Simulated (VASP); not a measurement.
A run of VASP 6.6.1 is set up as follows.

Contents of INCAR:

```
SYSTEM = YN
ALGO     = Fast           ! electronic algorithm
EDIFF    = 1E-7           ! SCF threshold, eV
ENCUT    = 450            ! plane-wave cutoff, eV
GGA      = PE             ! functional
ISIF     = 2              ! what is computed and relaxed
ISMEAR   = 0              ! smearing method
LASPH    = .TRUE.         ! aspherical terms in the spheres
LCHARG   = .FALSE.        ! write CHGCAR
LREAL    = .FALSE.        ! projectors in reciprocal space
LWAVE    = .FALSE.        ! write WAVECAR
NBANDS   = 15             ! bands
NELM     = 100            ! most SCF steps
PREC     = Accurate       ! precision mode
SIGMA    = 0.02           ! smearing width, eV
```

File KPOINTS:

```
k-points
0
G
  4 4 4
  0 0 0
```

POSCAR

```
YN
1.0
    0.0000000000      2.6479930000      2.6479930000
    2.6479930000      0.0000000000      2.6479930000
    2.6479930000      2.6479930000      0.0000000000
Y N
1 1
Direct
    0.0000000000      0.0000000000      0.0000000000
    0.2500000000      0.2500000000      0.2500000000
```

Potentials or basis: VASP PAW PBE potentials, release 64 (Y_sv_GW, N_GW).

Launch:

```bash
$ cat potpaw_PBE.64/Y_sv_GW/POTCAR potpaw_PBE.64/N_GW/POTCAR > POTCAR
$ mpirun -np 1 vasp_std > vasp.out
```

**Question.** Estimate the band gap on the k mesh.

**Answer.** 2.04 eV, indirect (least direct gap 2.21 eV).

Caveat: the k mesh is coarse (spacing up to 0.51 Å⁻¹), so the values aren't converged. A k mesh can miss the band edges.

Run time: the PBE single point behind this (2 atoms in its input) took 6.5 s of wall time on one MPI rank of Intel Xeon 6975P-C (Granite Rapids). The host was shared with other jobs.
